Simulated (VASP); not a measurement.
Wanted: an ASE script for a VASP 6.6.1 run.

```
Task                   : band structure
Functional             : RPBE
Potentials or basis    : VASP PAW PBE potentials, release 64 (Ni, Cu)
Cutoff                 : 520 eV
k mesh                 : 12 × 12 × 12
Occupations            : fermi-dirac, width 0.02 eV
Spin                   : collinear spin, ferromagnetic start
Starting moments       : [1.0, 0.6] μB
Hubbard terms          : Cu d U = 6.2 eV, J = 0.5 eV, Ni d U = 2 eV, J = 0.5 eV
LDAUTYPE               : 1
Hund's J               : 0.5
Further INCAR settings : ALGO = Normal; EDIFF = 1.00e-07; ISYM = 0
```

CuNi:

```xyz
2
Lattice="1.2390 0.7153 4.0715 -1.2390 0.7153 4.0715 0.0000 -1.4307 4.0715" Properties=species:S:1:pos:R:3 pbc="T T T"
Ni    0.0000    0.0000    6.1073
Cu    0.0000    0.0000    0.0000
```

The cell comes from a database or a generator and needn't be the stable form of this composition.

These files were run (other wordings do the same):

run.py

```python
from ase.calculators.vasp import Vasp
from ase.dft.bandgap import bandgap
from ase.spacegroup import crystal

atoms = crystal(
    ['Cu', 'Ni'],
    basis=[[0.0, 0.0, 0.0], [0.3333333333, 0.6666666667, 0.1666666667]],
    spacegroup=166,
    setting=1,
    cellpar=[2.47797141, 2.47797141, 12.21454999, 90.0, 90.0, 120.0],
    primitive_cell=True,
)
atoms.set_initial_magnetic_moments([1.0, 0.6])
calc = Vasp(
    directory='calc',
    xc='rpbe',
    pp='PBE',
    setups='recommended',
    prec='Accurate',
    encut=520,
    ediff=1e-07,
    ismear=-1,
    sigma=0.02,
    lreal=False,
    lasph=True,
    nelm=120,
    algo='Normal',
    isif=2,
    lwave=False,
    lcharg=True,
    ispin=2,
    lorbit=11,
    lmaxmix=4,
    ldautype=1,
    ldauprint=1,
    ldau_luj={'Cu': {'L': 2, 'U': 6.2, 'J': 0.5}, 'Ni': {'L': 2, 'U': 2, 'J': 0.5}},
    kpts=[12, 12, 12],
    gamma=True,
)
atoms.calc = calc

print('energy (eV):', atoms.get_potential_energy())
print('free energy (eV):', atoms.get_potential_energy(force_consistent=True))
efermi = calc.get_fermi_level()
print('Fermi level (eV):', efermi)
path = atoms.cell.bandpath(npoints=60, eps=1e-4)
print('path:', path.path)
calc.set(kpts=path.kpts, reciprocal=True, icharg=11, isym=0, lcharg=False)
calc.calculate(atoms)
print('gap on the path (eV):', bandgap(calc, efermi=efermi)[0])
print('direct gap on the path (eV):', bandgap(calc, efermi=efermi, direct=True)[0])
```

Potentials or basis: VASP PAW PBE potentials, release 64 (Ni, Cu).

The run is started by

```bash
$ python run.py
```

It gave:

| Property | Result |
| --- | --- |
| Band gap along the path | none (metal or under the smearing width) |
| Net moment | 0.08 μB per cell |

Caveat: the log is that of the step along the path at fixed density, whose energy, stress, charges and moments have no meaning; the U is typed as a test and isn't derived for this compound.

Wall time 4.8 min on 1 thread of Intel(R) Xeon(R) Platinum 8488C (Sapphire Rapids), on a shared host, peak memory 0.21 GiB.
